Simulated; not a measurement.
**NbB2: the effect of functional**

NbB2:

```
Nb B
1.0
     3.04429    0.00000    0.00000
    -1.52215    2.63643    0.00000
     0.00000    0.00000    3.26132
Nb B
1 2
Direct
  0.00000 0.00000 0.00000
  0.66667 0.33333 0.50000
  0.33333 0.66667 0.50000
```

The cell isn't the ideal one: volume scaled by 0.96.

Alike in all runs:

| Quantity | Value |
| --- | --- |
| Program | unnamed code |
| Task | single point |
| Potentials or basis | all-electron LAPW, scalar-relativistic |
| Basis error allowed | 0.002 eV/atom |
| k mesh | 10 × 10 × 8 |
| Occupations | fermi-dirac, width 0.05 eV |
| Spin | no spin polarisation |

```tsv
functional	cutoff	pressure (GPa)
LDA	282 eV (chosen from the basis error)	8.0
PBEsol	279 eV (chosen from the basis error)	13.9
r2SCAN	278 eV (chosen from the basis error)	?
```

Question: What does the run with functional r2SCAN give?

Answer: Pressure 18.7 GPa.

Timing: 3 timed runs behind this (inputs of 3 atoms) needed 6 to 6.5 s of wall time each, on 2 threads of Arm Neoverse V1 or Arm Neoverse V2. The hosts were shared, and the program was a development build.
